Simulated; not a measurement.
# Cu2O (Cuprite) (Pn-3m): further runs

One crystal, Cu2O (Cuprite), is run at these levels: r2SCAN; tasks: single point, equation of state.

Everything below comes from runs of the program. Logs are shortened: lines on timing, memory, paths and dates and some standing lists are left out, and cuts for length are marked.

**What was measured.**

From “Phonons, Nature of Bonding and Their Relation to Anomalous Thermal Expansion Behavior of M2O (M=Au, Ag, Cu)”, 2013, arxiv:1311.4701, for a bulk crystal of Cu2O: bulk modulus 112 GPa.

The runs below are set against these values where they give the same quantity.

## Step 1: The structure

The structure is cubic, space group Pn-3m (No. 224). The conventional cell has a = 4.260 Å, b = 4.260 Å, c = 4.260 Å, α = 90.00°, β = 90.00°, γ = 90.00°. Around Cu (site symmetry -3m) lie 2 O at 1.84 Å. Around O (site symmetry -43m) lie 4 Cu at 1.84 Å.

## Step 2: Single point, r2SCAN, 12.11 Å³/atom (volume scaled by 0.94)

input.yaml

```yaml
crystal:
  lattice:
    - [4.1730368231, 0.0, 0.0]
    - [0.0, 4.1730368231, 0.0]
    - [0.0, 0.0, 4.1730368231]
  atoms:
    - { symbol: Cu, position: [0.75, 0.25, 0.75] }
    - { symbol: Cu, position: [0.75, 0.75, 0.25] }
    - { symbol: Cu, position: [0.25, 0.75, 0.75] }
    - { symbol: Cu, position: [0.25, 0.25, 0.25] }
    - { symbol: O, position: [0.5, 0.5, 0.5] }
    - { symbol: O, position: [0.0, 0.0, 0.0] }
hamiltonian:
  xc: r2scan
  pseudopotentials: { kind: paw }
kpoints:
  mp_grid: { grid: [6, 6, 6] }
scf:
  occupations: { method: fermi_dirac, width: 0.05 }
output:
  forces: true
  stress: true
  eigenvalues: true
```

Potentials or basis: built-in PAW.

Run with:

```
dft run input.yaml --threads 2 --pin off --max-ram 5632MiB --backend cpu --events-out ev --progress --plain --runs-dir out
```

Output:

```text
Warning: RAYON_NUM_THREADS=2 ignored (pool sized by the plan → 2); use --threads N
Engine: dft, x86_64-unknown-linux-gnu
Pseudopotentials: kind: paw
Pseudopotential: Cu, paw, valence charge 19, recommended cutoff 500 eV (meta_gga), Cu.paw
Pseudopotential: O, paw, valence charge 6, recommended cutoff 500 eV (meta_gga), O.paw
Functional definition: r2SCAN
  parameter k0 = 0.174
  parameter k1 = 0.065
  parameter a1 = 4.9479
  exchange = r2scan_x(k0 = k0, k1 = k1, a1 = a1)
  correlation = r2scan_c
Crystal: 6 atoms, lattice volume = 72.670 Å³
Basis set: ecut = 500 eV, 1839 PW (Γ), exchange–correlation on 128×128×128 points (64 copies of the dense FFT grid, shifted against one another)
Bands: 53, of which v1, the nominal top of the filled ones, is band 44 counted from 1 (43 counted from 0)
Symmetry: 48 space group operations
Space group: Pn-3m (ITA 224), of the structure as read, at distance tolerance 4.2e-5 Å
k-points: 20 of 216
Non-local potential: Cu, projectors of the file, l = 0: 3, l = 1: 2, l = 2: 3, l = 3: 1
Non-local potential: O, projectors of the file, l = 0: 2, l = 1: 2, l = 2: 1
PAW form: soft (Blöchl's): semilocal exchange-correlation on the pseudo side does not see the compensation charge
PAW frozen core: Cu, regenerated for the run's functional (the file was generated under x = pbe(κ = 0.804, μ = 0.2195149727645171), c = pbe(β = 0.06672455060314922))
PAW frozen core: O, regenerated for the run's functional (the file was generated under x = pbe(κ = 0.804, μ = 0.2195149727645171), c = pbe(β = 0.06672455060314922))
PAW one-centre angular grid: Cu, 590 points (default); XC on 160 Gauss nodes
PAW one-centre angular grid: O, 302 points (default); XC on 160 Gauss nodes
Initial density: superposition of atomic densities (neutral atoms: chi_scale 0, normalization atom), corrected by the library's trained network
Initial wavefunctions: pseudopotential atomic-orbital guess
Functional: x = r2scan, c = r2scan; τ floored in thin density (d = 2e-4 eV/Å³)
SCF iter   1: F=—  HF=-27659.804214 eV  |F-HF|=—  |Δ(HF+E_count)|=         —  Δρ=3.54e-2  dr2=5.33e-1  dr2_τ=1.32e-1  ethr=1.77e-3  ⟨swp⟩=6.1  Hψ=3822  notcnv=0  defer=3
preconditioner: auto → Resta (q_TF=auto, 2.817 Å⁻¹)  ε∞=9.4  [insulator: Δε(μ)=0.901 eV  Ē_g=11.234 eV  σ=0.050 eV  W_gap=1.00  n_scr=26 (ndim 8)  ℏωp=32.6 eV  f_vac=0.012  D(μ)=0.00/eV (n_scr^D=0)  ε∞_Penn≈9.4]
SCF iter   2: F=—  HF=-27659.807413 eV  |F-HF|=—  |Δ(HF+E_count)|=   3.20e-3  Δρ=1.72e-2  dr2=1.04e-1  dr2_τ=6.10e-3  ethr=6.06e-4  ⟨swp⟩=2.2  Hψ=1752  notcnv=0  defer=57
SCF iter   3: F=—  HF=-27659.760499 eV  |F-HF|=—  |Δ(HF+E_count)|=   4.69e-2  Δρ=7.72e-3  dr2=3.16e-2  dr2_τ=6.05e-4  ethr=1.18e-4  ⟨swp⟩=2.2  Hψ=1796  notcnv=0  defer=37
automatic band count: iteration 3 solves 52 bands in place of 53: the levels show a gap, and the empty bands left out lie too high to hold charge; the band table lists the bands solved (type scf.n_extra_bands for more)
SCF iter   4: F=—  HF=-27659.754219 eV  |F-HF|=—  |Δ(HF+E_count)|=   6.28e-3  Δρ=1.35e-3  dr2=1.06e-3  dr2_τ=5.33e-5  ethr=3.59e-5  ⟨swp⟩=1.1  Hψ=1205  notcnv=0  defer=39
SCF iter   5: F=—  HF=-27659.754866 eV  |F-HF|=—  |Δ(HF+E_count)|=   6.47e-4  Δρ=7.72e-4  dr2=1.69e-4  dr2_τ=1.41e-5  ethr=1.21e-6  ⟨swp⟩=2.1  Hψ=1486  notcnv=0  defer=39
SCF iter   6: F=—  HF=-27659.754933 eV  |F-HF|=—  |Δ(HF+E_count)|=   6.70e-5  Δρ=1.28e-4  dr2=7.88e-6  dr2_τ=4.58e-7  ethr=1.92e-7  ⟨swp⟩=2.0  Hψ=1417  notcnv=0  defer=39
SCF iter   7: F=—  HF=-27659.754923 eV  |F-HF|=—  |Δ(HF+E_count)|=   1.01e-5  Δρ=4.29e-5  dr2=1.38e-6  dr2_τ=2.07e-8  ethr=8.95e-9  ⟨swp⟩=2.5  Hψ=1802  notcnv=0  defer=39
SCF iter   8: F=—  HF=-27659.754923 eV  |F-HF|=—  |Δ(HF+E_count)|=   1.30e-7  Δρ=1.48e-5  dr2=1.43e-7  dr2_τ=1.03e-8  ethr=1.56e-9  ⟨swp⟩=2.0  Hψ=1550  notcnv=0  defer=39
SCF iter   9: F=-27659.754923 eV  HF=-27659.754923 eV  |F-HF|=4.11e-10  |Δ(HF+E_count)|=   2.54e-8  Δρ=1.84e-6  dr2=1.56e-9  dr2_τ=2.65e-10  ethr=1.14e-10  ⟨swp⟩=8.1  Hψ=3531  notcnv=0
SCF 1 converged in 9 iterations: F = -27659.754923 eV  dr2 = 1.56e-9
SCF converged after 9 iterations
Free energy (F): -27659.754923 eV
Harris-Foulkes:  -27659.754923 eV  (|F-HF|=4.11e-10)
Internal energy: -27659.754921 eV  (E = F + TS)
E sigma→0 (E₀):  -27659.754922 eV
Entropy (-TS):   -0.000003 eV (-0.000 meV/atom)
Fermi energy:    12.426422 eV
--- Per-component energies (eV) ---
  E_band       = -1866.421770
  E_kinetic    = 1550.963032
  E_local      = -19356.242354  (includes V_loc(G=0)·N_el)
  E_nonlocal   = 1696.709765
  E_hartree    = 8477.725100
  E_xc         = -476.579615
  E_vxc        = -700.473275  (∫ρ·V_xc dr)
  E_paw        = -7045.519002  (= ΣΔE_a)
  E_vpaw       = -2060.646124  (= ΣTr[D̂ρ^β])
  E_aug_tail   = 0.002474  (compensation charges beyond the density's cutoff)
  E_vtau       = 47.814208  (kinetic-family band-sum trace: ∫τ·v_τ [+ j·A + Jᵃ·Aᵃ] dr)
  E_ewald      = -12505.546007
  E_core_change = -1.268314  (= ΣΔE_core)
  E_smearing   = -0.000003  (= −TS)
  E_closure    = -0.000000  (closes the sum)
  Σ components = -27659.754923   (vs F -27659.754923, Δ=0.00e0)
--- Forces (eV/Å), atoms counted from 1 ---
  atom   1  Cu     0.00000000    -0.00000000     0.00000000
  atom   2  Cu     0.00000000    -0.00000000    -0.00000000
  atom   3  Cu     0.00000000    -0.00000000    -0.00000000
  atom   4  Cu     0.00000000     0.00000000     0.00000000
  atom   5  O      0.00000000     0.00000000     0.00000000
  atom   6  O      0.00000000     0.00000000     0.00000000
  max |Σ_I F_I| component: 4.63e-18 eV/Å
--- Stress (GPa, compression-positive) ---
        7.462255       0.000000       0.000000
        0.000000       7.462255       0.000000
        0.000000       0.000000       7.462255
  P = ⅓ Tr σ = 7.4623 GPa (74.623 kbar)
--- Band table (eV; the first three rows and the last of 20) ---
  k-point 0: bands = ["-104.1678", "-104.1656", "-104.1656", "-104.1656", "-60.1720", "-60.1523", "-60.1523", "-60.1523", "-59.9501", "-59.9501", "-59.9400", "-59.9400", "-59.9400", "-59.9354", "-59.9354", "-59.9354", "-9.9740", "-9.1278", "3.8622", "3.8622", "3.8622", "6.5020", "6.5020", "6.5020", "6.6240", "8.4860", "8.4860", "8.6792", "8.6792", "8.6792", "9.5955", "9.5955", "9.7567", "9.7567", "9.7567", "9.8686", "9.8686", "9.8686", "10.1215", "10.1215", "10.1215", "11.9195", "11.9195", "11.9195", "12.8411", "13.1742", "13.1742", "20.7434", "20.7434", "20.7434", "21.8270", "21.8270"]
  k-point 1: bands = ["-104.1676", "-104.1658", "-104.1656", "-104.1656", "-60.1707", "-60.1537", "-60.1523", "-60.1523", "-59.9494", "-59.9491", "-59.9407", "-59.9398", "-59.9398", "-59.9364", "-59.9357", "-59.9357", "-9.9172", "-9.1839", "3.9433", "3.9749", "3.9749", "5.9225", "6.2182", "6.2182", "7.0556", "8.5410", "8.6654", "8.6842", "8.8819", "8.8819", "9.5827", "9.6174", "9.6946", "9.7703", "9.7887", "9.7887", "9.9481", "9.9481", "9.9698", "10.0915", "10.0915", "10.9420", "11.8461", "11.8461", "13.0870", "13.6458", "14.2264", "20.1967", "20.4149", "20.5833", "20.5833", "21.2303"]
  k-point 2: bands = ["-104.1672", "-104.1661", "-104.1656", "-104.1656", "-60.1671", "-60.1573", "-60.1523", "-60.1523", "-59.9476", "-59.9465", "-59.9425", "-59.9393", "-59.9393", "-59.9391", "-59.9363", "-59.9363", "-9.7617", "-9.3380", "4.1937", "4.2806", "4.2806", "5.2261", "5.6533", "5.6533", "7.5577", "8.6034", "8.7094", "8.9786", "9.2194", "9.2194", "9.3878", "9.5015", "9.5572", "9.6778", "9.7254", "9.7254", "9.8532", "9.9465", "10.0119", "10.0119", "10.2871", "10.2871", "11.6514", "11.6514", "13.7548", "14.8104", "15.0047", "18.3125", "20.2676", "20.2676", "20.3058", "20.4405"]
  k-point 19: bands = ["-104.1663", "-104.1661", "-104.1661", "-104.1661", "-60.1727", "-60.1522", "-60.1522", "-60.1522", "-59.9491", "-59.9491", "-59.9491", "-59.9360", "-59.9360", "-59.9358", "-59.9358", "-59.9358", "-9.7816", "-9.2137", "3.9861", "3.9861", "3.9861", "5.5577", "5.5577", "5.5577", "8.3137", "8.3137", "8.3137", "9.0279", "9.0279", "9.2997", "9.2997", "9.2997", "9.7084", "9.7084", "9.7084", "9.8840", "9.8840", "9.8840", "10.0634", "10.0634", "10.9441", "11.2673", "11.2673", "11.2673", "14.5332", "14.5332", "14.5332", "17.3898", "17.3898", "17.3898", "19.6617", "20.8083"]
```

It took 6.8 s on 2 threads of Intel Xeon Platinum 8375C at 2.90GHz (Ice Lake), shared host; peak memory 0.58 GiB.

Results:

| Property | Result |
| --- | --- |
| Free energy | -27659.7549 eV |
| Pressure | 7.5 GPa |
| Band gap on the k mesh | 0.92 eV, direct |

Caveat: the PAW data sets come from PBE, with cores solved anew for the run's functional, which leaves a small shift of forces and pressure.

## Step 3: Single point, r2SCAN, 12.37 Å³/atom (volume scaled by 0.96)

Changes to input.yaml since step 2:

```diff
@@ -2,5 +2,5 @@
   lattice:
-    - [4.1730368231, 0.0, 0.0]
-    - [0.0, 4.1730368231, 0.0]
-    - [0.0, 0.0, 4.1730368231]
+    - [4.2024253747, 0.0, 0.0]
+    - [0.0, 4.2024253747, 0.0]
+    - [0.0, 0.0, 4.2024253747]
   atoms:
```

Potentials or basis: built-in PAW.

Run with:

```
dft run input.yaml --threads 2 --pin off --max-ram 5632MiB --backend cpu --events-out ev --progress --plain --runs-dir out
```

Wall time 6.5 s (2 threads of Intel Xeon Platinum 8375C at 2.90GHz (Ice Lake), shared host); peak memory 0.57 GiB.

Results (log left out):

| Property | Result |
| --- | --- |
| Free energy | -27659.8110 eV |
| Pressure | 4.2 GPa |
| Band gap on the k mesh | 0.87 eV, direct |

Caveat: the PAW data sets come from PBE, with cores solved anew for the run's functional, which leaves a small shift of forces and pressure.

## Step 4: Single point, r2SCAN, 12.63 Å³/atom (volume scaled by 0.98)

Changes to input.yaml since step 3:

```diff
@@ -2,5 +2,5 @@
   lattice:
-    - [4.2024253747, 0.0, 0.0]
-    - [0.0, 4.2024253747, 0.0]
-    - [0.0, 0.0, 4.2024253747]
+    - [4.2314085345, 0.0, 0.0]
+    - [0.0, 4.2314085345, 0.0]
+    - [0.0, 0.0, 4.2314085345]
   atoms:
```

Run with:

```
dft run input.yaml --threads 2 --pin off --max-ram 5632MiB --backend cpu --events-out ev --progress --plain --runs-dir out
```

It took 5.6 s on 2 threads of Intel Xeon Platinum 8375C at 2.90GHz (Ice Lake), shared host; peak memory 0.57 GiB.

Results (log left out):

* Free energy: -27659.8377 eV
* Pressure: 1.3 GPa
* Band gap on the k mesh: 0.82 eV, direct

Caveat: the PAW data sets come from PBE, with cores solved anew for the run's functional, which leaves a small shift of forces and pressure.

## Step 5: Single point, r2SCAN, 12.88 Å³/atom

Changes to input.yaml since step 4:

```diff
@@ -2,5 +2,5 @@
   lattice:
-    - [4.2314085345, 0.0, 0.0]
-    - [0.0, 4.2314085345, 0.0]
-    - [0.0, 0.0, 4.2314085345]
+    - [4.26, 0.0, 0.0]
+    - [0.0, 4.26, 0.0]
+    - [0.0, 0.0, 4.26]
   atoms:
```

Run with:

```
dft run input.yaml --threads 2 --pin off --max-ram 5632MiB --backend cpu --events-out ev --progress --plain --runs-dir out
```

Wall time 5.2 s (2 threads of Intel Xeon Platinum 8375C at 2.90GHz (Ice Lake), shared host); peak memory 0.56 GiB.

It converged, with:

```yaml
Free_energy: -27659.8379 eV
Pressure: -1.2 GPa
Band_gap_on_the_k_mesh: 0.77 eV, direct
```

Caveat: the PAW data sets come from PBE, with cores solved anew for the run's functional, which leaves a small shift of forces and pressure.

## Step 6: Single point, r2SCAN, 13.14 Å³/atom (volume scaled by 1.02)

Changes to input.yaml since step 5:

```diff
@@ -2,5 +2,5 @@
   lattice:
-    - [4.26, 0.0, 0.0]
-    - [0.0, 4.26, 0.0]
-    - [0.0, 0.0, 4.26]
+    - [4.2882127427, 0.0, 0.0]
+    - [0.0, 4.2882127427, 0.0]
+    - [0.0, 0.0, 4.2882127427]
   atoms:
```

Potentials or basis: built-in PAW.

Run with:

```
dft run input.yaml --threads 2 --pin off --max-ram 5632MiB --backend cpu --events-out ev --progress --plain --runs-dir out
```

Wall time 5.6 s (2 threads of Intel Xeon Platinum 8375C at 2.90GHz (Ice Lake), shared host); peak memory 0.6 GiB.

It converged, with:

```yaml
Free_energy: -27659.8146 eV
Pressure: -3.5 GPa
Band_gap_on_the_k_mesh: 0.73 eV, direct
```

Caveat: the PAW data sets come from PBE, with cores solved anew for the run's functional, which leaves a small shift of forces and pressure.

## Step 7: Single point, r2SCAN, 13.40 Å³/atom (volume scaled by 1.04)

Changes to input.yaml since step 6:

```diff
@@ -2,5 +2,5 @@
   lattice:
-    - [4.2882127427, 0.0, 0.0]
-    - [0.0, 4.2882127427, 0.0]
-    - [0.0, 0.0, 4.2882127427]
+    - [4.3160590603, 0.0, 0.0]
+    - [0.0, 4.3160590603, 0.0]
+    - [0.0, 0.0, 4.3160590603]
   atoms:
```

Run with:

```
dft run input.yaml --threads 2 --pin off --max-ram 5632MiB --backend cpu --events-out ev --progress --plain --runs-dir out
```

It took 5.2 s on 2 threads of Intel Xeon Platinum 8375C at 2.90GHz (Ice Lake), shared host; peak memory 0.6 GiB.

Results (log left out):

- Free energy: -27659.7706 eV
- Pressure: -5.6 GPa
- Band gap on the k mesh: 0.68 eV, direct

Caveat: the PAW data sets come from PBE, with cores solved anew for the run's functional, which leaves a small shift of forces and pressure.

## Step 8: Single point, r2SCAN, 13.66 Å³/atom (volume scaled by 1.06)

Changes to input.yaml since step 7:

```diff
@@ -2,5 +2,5 @@
   lattice:
-    - [4.3160590603, 0.0, 0.0]
-    - [0.0, 4.3160590603, 0.0]
-    - [0.0, 0.0, 4.3160590603]
+    - [4.3435506235, 0.0, 0.0]
+    - [0.0, 4.3435506235, 0.0]
+    - [0.0, 0.0, 4.3435506235]
   atoms:
@@ -23 +23,5 @@
   eigenvalues: true
+  write_density: true
+  write_potential: true
+  elf: true
+  volumetric_format: npy
```

Run with:

```
dft run input.yaml --threads 2 --pin off --max-ram 5632MiB --backend cpu --events-out ev --progress --plain --runs-dir out
```

Wall time 7.2 s (2 threads of Intel Xeon Platinum 8375C at 2.90GHz (Ice Lake), shared host); peak memory 0.58 GiB.

It converged, with:

```
Free energy            : -27659.7078 eV
Pressure               : -7.4 GPa
Band gap on the k mesh : 0.65 eV, direct
```

Caveat: the PAW data sets come from PBE, with cores solved anew for the run's functional, which leaves a small shift of forces and pressure.

## Step 9: Equation of state, r2SCAN

Potentials or basis: built-in PAW.

No new run: the results of the series are fitted here.

Results:

- Equilibrium volume: 12.76 Å³/atom
- Bulk modulus: 127 GPa
- Pressure derivative of the bulk modulus: 4.7

Energy against volume, from the lowest point:
```tsv
volume (Å³/atom)	energy (meV/atom)
12.112	13.83
12.369	4.49
12.627	0.03
12.885	0.00
13.142	3.87
13.400	11.21
13.658	21.69
```

Caveat: the PAW data sets were made with another functional, which shifts forces and pressure a little; the run has no spin polarisation.

## Step 10: Comparison with measurements

Step 9. Measured bulk modulus of Cu2O: 112 GPa (quoted in “Phonons, Nature of Bonding and Their Relation to Anomalous Thermal Expansion Behavior of M2O (M=Au, Ag, Cu)”, 2013, arxiv:1311.4701). This calculation gives 127 GPa (+13.6 %). The fit is for a static lattice scaled at fixed shape and fixed fractional positions.
